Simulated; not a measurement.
CrAgS2:

```
Ag Cr S
1.0
     1.74870    1.00961    6.82700
    -1.74870    1.00961    6.82700
     0.00000   -2.01922    6.82700
Ag Cr S
1 1 2
Direct
  0.84400 0.84400 0.84400
  0.00000 0.00000 0.00000
  0.26590 0.26590 0.26590
  0.72870 0.72870 0.72870
```

Program: an electronic-structure code. Alike in all runs: potentials or basis built-in PAW; spin collinear, ferromagnetic start; cell as given; k mesh 9 × 9 × 9; smearing fermi-dirac 0.05 eV.

Q: Order these runs on this cell by their pressure, lowest first.
A. level LDA; cutoff (eV) 420; points for each segment of the path 14
B. level LDA+U; U Ag d U = 3.5 eV, Cr d U = 1 eV; cutoff (eV) 420; points for each segment of the path 14; hubbard projectors ortho-atomic (the default); double counting fll (the default)
C. level PBE; cutoff (eV) 600

A: A (-7.1 GPa), B (-5.3 GPa), C (1.1 GPa).

Caveats: a cell with one magnetic atom can't hold antiferromagnetic order, which such compounds often take; the PAW data sets come from PBE, with cores solved anew for the run's functional, which leaves a small shift of forces and pressure (some runs); the magnetic or orbital state may not be the lowest (some runs).

Wall-clock times with 4 atoms in the input: PBE single point, 69 s; LDA+U band structure, 77 s; LDA band structure, 96 s. They ran on 2 threads of Intel Xeon at 2.5 GHz (Skylake/Cascade Lake). Each time covers all that its run computed. The hosts were shared with other jobs. The program was a development build.
